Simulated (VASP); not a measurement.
# TlBr (Pm-3m) in VASP: phonons with PBE+D3(BJ)

Aim: the phonons of TlBr with PBE+D3(BJ).

Program: VASP 6.6.1. These are calculated values, not measurements. Logs are shortened: lines on timing, memory, paths and dates and some standing lists are left out, and cuts for length are marked.

## 1. The cell of the first run

Symmetry: Pm-3m, No. 221, cubic system. The conventional cell has a = 3.980 Å, b = 3.980 Å, c = 3.980 Å, α = 90.00°, β = 90.00°, γ = 90.00°. Within 4.5 Å of Tl (site symmetry m-3m) lie 8 Br at 3.45 Å and 6 Tl at 3.98 Å. Br (site symmetry m-3m) has 8 Tl at 3.45 Å and 6 Br at 3.98 Å within 4.5 Å.

## 2. Phonons, PBE+D3(BJ)

INCAR

```
PREC = Accurate
ENCUT = 500
EDIFF = 1E-8
ISMEAR = 0
SIGMA = 0.01
LREAL = False
LASPH = True
NELM = 120
ALGO = Normal
ISIF = 2
LWAVE = False
LCHARG = True
GGA = PE
IVDW = 12
NBANDS = 17
IBRION = 6
NFREE = 2
POTIM = 0.015
NSW = 1
GGA_COMPAT = False
```

KPOINTS

```
Automatic mesh
0
Gamma
  12 12 12
```

POSCAR

```
TlBr
1.0
    3.9798431651      0.0000000000      0.0000000000
    0.0000000000      3.9798431651      0.0000000000
    0.0000000000      0.0000000000      3.9798431651
Tl Br
1 1
Direct
    0.0000000000      0.0000000000      0.0000000000
    0.5000000000      0.5000000000      0.5000000000
```

Potentials or basis: VASP PAW PBE potentials, release 64 (Tl_d, Br).

The run is started by

```console
cat potpaw_PBE.64/Tl_d/POTCAR potpaw_PBE.64/Br/POTCAR > POTCAR
mpirun -np 1 vasp_std > vasp.out
```

OUTCAR:

```text
PREC = Accurate
   ENCUT = 500
   EDIFF = 1E-8
   ISMEAR = 0
   LREAL = False
   LASPH = True
   NELM = 120
   ISIF = 2
   GGA = PE
   IVDW = 12
   IBRION = 6
   NFREE = 2
   POTIM = 0.015
   NSW = 1
 IVDW          = 12

 ion  position               nearest neighbor table
   1  0.000  0.000  0.000-   2 3.45   2 3.45   2 3.45   2 3.45   2 3.45   2 3.45   2 3.45   2 3.45

   2  0.500  0.500  0.500-   1 3.45   1 3.45   1 3.45   1 3.45   1 3.45   1 3.45   1 3.45   1 3.45

  LATTYP: Found a simple cubic cell.
 ALAT       =     3.9798431651

  Lattice vectors:

 A1 = (   3.9798431651,   0.0000000000,   0.0000000000)
 A2 = (   0.0000000000,   3.9798431651,   0.0000000000)
 A3 = (   0.0000000000,   0.0000000000,   3.9798431651)

Analysis of symmetry for initial positions (statically):
=====================================================================
 Subroutine PRICEL returns:
 Original cell was already a primitive cell.

 Routine SETGRP: Setting up the symmetry group for a
 simple cubic supercell.

 Subroutine GETGRP returns: Found 48 space group operations
 (whereof 48 operations were pure point group operations)
 out of a pool of 48 trial point group operations.

The static configuration has the point symmetry O_h .

Analysis of symmetry for dynamics (positions and initial velocities):
=====================================================================
 Subroutine PRICEL returns:
 Original cell was already a primitive cell.

 Routine SETGRP: Setting up the symmetry group for a
 simple cubic supercell.

 Subroutine GETGRP returns: Found 48 space group operations
 (whereof 48 operations were pure point group operations)
 out of a pool of 48 trial point group operations.

The dynamic configuration has the point symmetry O_h .

 Subroutine INISYM returns: Found 48 space group operations
 (whereof 48 operations are pure point group operations),
 and found     1 'primitive' translations

----------------------------------------------------------------------------------------

                                     Primitive cell

  volume of cell :      63.0373

  direct lattice vectors                    reciprocal lattice vectors
     3.979843165  0.000000000  0.000000000     0.251266183  0.000000000  0.000000000
     0.000000000  3.979843165  0.000000000     0.000000000  0.251266183  0.000000000
     0.000000000  0.000000000  3.979843165     0.000000000  0.000000000  0.251266183

  length of vectors
     3.979843165  3.979843165  3.979843165     0.251266183  0.251266183  0.251266183

  position of ions in fractional coordinates (direct lattice)
     0.000000000  0.000000000  0.000000000
     0.500000000  0.500000000  0.500000000

  ion indices of the primitive-cell ions
   primitive index   ion index
                 1           1
                 2           2

----------------------------------------------------------------------------------------

 KPOINTS: Automatic mesh

Automatic generation of k-mesh.
 Grid dimensions read from file:
 generate k-points for:   12   12   12

 Generating k-lattice:

  Cartesian coordinates                     Fractional coordinates (reciprocal lattice)
     0.020938849  0.000000000  0.000000000     0.083333333  0.000000000  0.000000000
     0.000000000  0.020938849  0.000000000     0.000000000  0.083333333  0.000000000
     0.000000000  0.000000000  0.020938849     0.000000000  0.000000000  0.083333333

  Length of vectors
     0.020938849  0.020938849  0.020938849

  Shift w.r.t. Gamma in fractional coordinates (k-lattice)
     0.000000000  0.000000000  0.000000000

 Subroutine IBZKPT returns following result:
 ===========================================

 Found     84 irreducible k-points:

 Following reciprocal coordinates:
            Coordinates               Weight
  0.000000  0.000000  0.000000      1.000000
  0.083333  0.000000  0.000000      6.000000
  0.166667  0.000000  0.000000      6.000000
  0.250000  0.000000  0.000000      6.000000
  0.333333  0.000000  0.000000      6.000000
  0.416667  0.000000  0.000000      6.000000
[... 16 lines left out ...]
  0.333333  0.333333  0.000000     12.000000
  0.416667  0.333333  0.000000     24.000000
 [... further k-points ...]
   k-points           NKPTS =     84   k-points in BZ     NKDIM =     84   number of bands    NBANDS=     17
   number of dos      NEDOS =    301   number of ions     NIONS =      2
   total plane-waves  NPLWV =  27000
   dimension x,y,z NGX =    30 NGY =   30 NGZ =   30
   dimension x,y,z NGXF=    60 NGYF=   60 NGZF=   60
   ions per type =               1   1
   NGX,Y,Z   is equivalent  to a cutoff of  12.53, 12.53, 12.53 a.u.
   NGXF,Y,Z  is equivalent  to a cutoff of  25.06, 25.06, 25.06 a.u.
 SYSTEM =  unknown system
   PREC   = accura    normal or accurate (medium, high low for compatibility)
   ISTART =      0    job   : 0-new  1-cont  2-samecut
   ICHARG =      2    charge: 1-file 2-atom 10-const
   ISPIN  =      1    spin polarized calculation?
   LNONCOLLINEAR =      F non collinear calculations
   LSORBIT =      F    spin-orbit coupling
   LASPH  =      T    aspherical Exc in radial PAW
   ENCUT  =  500.0 eV  36.75 Ry    6.06 a.u.   7.26  7.26  7.26*2*pi/ulx,y,z
   NELM   =    120;   NELMIN=  2; NELMDL= -5     # of ELM steps
   EDIFF  = 0.1E-07   stopping-criterion for ELM
   LREAL  =      F    real-space projection
   EDIFFG = 0.1E-06   stopping-criterion for IOM
   NSW    =     61    number of steps for IOM
   IBRION =      6    ionic relax: 0-MD 1-quasi-New 2-CG
   NFREE  =      2    steps in history (QN), initial steepest desc. (CG)
   ISIF   =      2    stress and relaxation
   ISYM   =      2    0-nonsym 1-usesym 2-fastsym
   POTIM  = 0.0150    time-step for ionic-motion
   TEBEG  =    0.0;   TEEND  =   0.0 temperature during run
   PSTRESS=    0.0 pullay stress
   NELECT =      20.0000    total number of electrons
   NUPDOWN=      -1.0000    fix difference up-down
   EMIN   =  10.00;   EMAX   =-10.00  energy-range for DOS
   EFERMI =   0.00;   METHOD = LEGACY
   ISMEAR =     0;   SIGMA  =   0.01  broadening in eV -4-tet -1-fermi 0-gaus
   EFERMI_NEDOS =   21; number of points for ismear=-14 and -15
   IALGO  =     38    algorithm
   IMIX   =      4    mixing-type and parameters
     AMIX     =   0.40;   BMIX     =  1.00
     AMIX_MAG =   1.60;   BMIX_MAG =  1.00
  volume/ion in A,a.u.               =      31.52       212.70
  Fermi-wavevector in a.u.,A,eV,Ry     =   1.116569  2.110009 16.962739  1.246726
  Thomas-Fermi vector in A             =   2.253184
   LORBIT       =      0    0 simple, 1 ext, 2 COOP (PROOUT), +10 PAW based schemes
   GGA     = PE    functional components
   LHFCALC =     F    Hartree Fock is set to
   AEXX    =    0.0000 exact exchange contribution
   IVDW    =    12    specifies the selected vdW correction
   LEPSILON=     F    determine dielectric tensor
   LRPA    =     F    only Hartree local field effects (RPA)
 finite differences with symmetry
 non-spin polarized calculation
 Gauss-broadening in eV      SIGMA  =   0.01
  energy-cutoff  :      500.00
  volume of cell :       63.04
 maximum number of plane-waves:      1628
 NGX is ok and might be reduce to    30
   NGX = 15   NGY = 15   NGZ = 15

--------------------------------------- Ionic step        1  -------------------------------------------

 number of electron      20.0000005 magnetization

 Free energy of the ion-electron system (eV)
  ---------------------------------------------------
  ext. energy  EPLUGINS =         0.00000000
  ---------------------------------------------------
  free energy    TOTEN  =        -5.53269808 eV

  energy without entropy =       -5.53269808  energy(sigma->0) =       -5.53269808

------------------------ aborting loop because EDIFF is reached ----------------------------------------

 Edisp (eV)   -0.54802

 E8    (eV) :    -0.2575
[... 151 lines left out ...]
--------------------------------------- Ionic step        5  -------------------------------------------

 number of electron      20.0000005 magnetization

 Free energy of the ion-electron system (eV)
  ---------------------------------------------------
  ext. energy  EPLUGINS =         0.00000000
  ---------------------------------------------------
  free energy    TOTEN  =        -5.53266541 eV

  energy without entropy =       -5.53266541  energy(sigma->0) =       -5.53266541

 E-fermi :   2.4342     XC(G=0):  -8.9701

 val. band max:        2.3830858425   @ k =   0.0000   0.5000   0.0000
 cond. band min:       4.2448533959   @ k =   0.5000   0.0000   0.0000
 fundamental gap:      1.8617675534
 Fermi energy:         2.4342025417

 k-point     1 :       0.0000    0.0000    0.0000
  band No.  band energies     occupation
      1     -11.3527      2.00000
      2      -7.7207      2.00000
      3      -7.7207      2.00000
      4      -7.5441      2.00000
      5      -7.5441      2.00000
      6      -7.5440      2.00000
[... 457 lines left out ...]
      4      -7.5761      2.00000
      5      -7.5666      2.00000
      6      -7.5319      2.00000
[... 9 lines left out ...]
     16      13.2268      0.00000
     17      14.2764      0.00000

 [... further k-points ...]

------------------------ aborting loop because EDIFF is reached ----------------------------------------

 Edisp (eV)   -0.54802

 E8    (eV) :    -0.2575
[... 25 lines left out ...]
  FREE ENERGIE OF THE ION-ELECTRON SYSTEM (eV)
  ---------------------------------------------------
  free  energy   TOTEN  =        -6.0806846137 eV

  energy  without entropy=       -6.0806846137  energy(sigma->0) =       -6.08068461

 INTERNAL STRAIN TENSORS FROM DISPLACED ATOMS
 ============================================

 INTERNAL STRAIN TENSOR FOR ION    1 for displacements in x,y,z  (eV/Angst):
          X           Y           Z          XY          YZ          ZX
  --------------------------------------------------------------------------------
  x     0.00000     0.00000     0.00000     0.00000     0.00000     0.00000
  y     0.00000     0.00000     0.00000     0.00000     0.00000     0.00000
  z     0.00000     0.00000     0.00000     0.00000     0.00000     0.00000

 INTERNAL STRAIN TENSOR FOR ION    2 for displacements in x,y,z  (eV/Angst):
          X           Y           Z          XY          YZ          ZX
  --------------------------------------------------------------------------------
  x     0.00000     0.00000     0.00000     0.00000     0.00000     0.00000
  y     0.00000     0.00000     0.00000     0.00000     0.00000     0.00000
  z     0.00000     0.00000     0.00000     0.00000     0.00000     0.00000

 Eigenvectors and eigenvalues of the dynamical matrix
 ----------------------------------------------------

   1 f  =    1.177735 THz     7.399928 2PiTHz   39.285013 cm-1     4.870719 meV
             X         Y         Z           dx          dy          dz
      0.000000  0.000000  0.000000     0.525794    0.122566   -0.000000
      1.989922  1.989922  1.989922    -0.819758   -0.191090   -0.000000
[... 21 lines left out ...]
   6 f/i=    0.013564 THz     0.085223 2PiTHz    0.452436 cm-1     0.056095 meV
             X         Y         Z           dx          dy          dz
      0.000000  0.000000  0.000000     0.061407   -0.039154    0.838579
      1.989922  1.989922  1.989922     0.039387   -0.025113    0.537866

 ELASTIC MODULI CONTR FROM IONIC RELAXATION (kBar)
 Direction    XX          YY          ZZ          XY          YZ          ZX
 --------------------------------------------------------------------------------
 XX           0.0000      0.0000      0.0000      0.0000      0.0000      0.0000
 YY           0.0000      0.0000      0.0000      0.0000      0.0000      0.0000
 ZZ           0.0000      0.0000      0.0000      0.0000      0.0000      0.0000
 XY           0.0000      0.0000      0.0000      0.0000      0.0000      0.0000
 YZ           0.0000      0.0000      0.0000      0.0000      0.0000      0.0000
 ZX           0.0000      0.0000      0.0000      0.0000      0.0000      0.0000
 --------------------------------------------------------------------------------
```

Run time: 3.1 min. Hardware: 1 thread of Intel Xeon 6975P-C (Granite Rapids), shared host; peak memory 0.43 GiB.

What came out:

```
Highest phonon frequency at Γ, LO-TO splitting left out : 39 cm⁻¹
Dispersion energy per atom                              : -0.274 eV
```

Phonon frequencies in cm⁻¹ (negative: imaginary):
| q point | frequencies |
| --- | --- |
| (0.000, 0.000, 0.000) | 0 0 0 39 39 39 |

Caveat: spin-orbit coupling is left out, which moves the levels of the heavy elements.
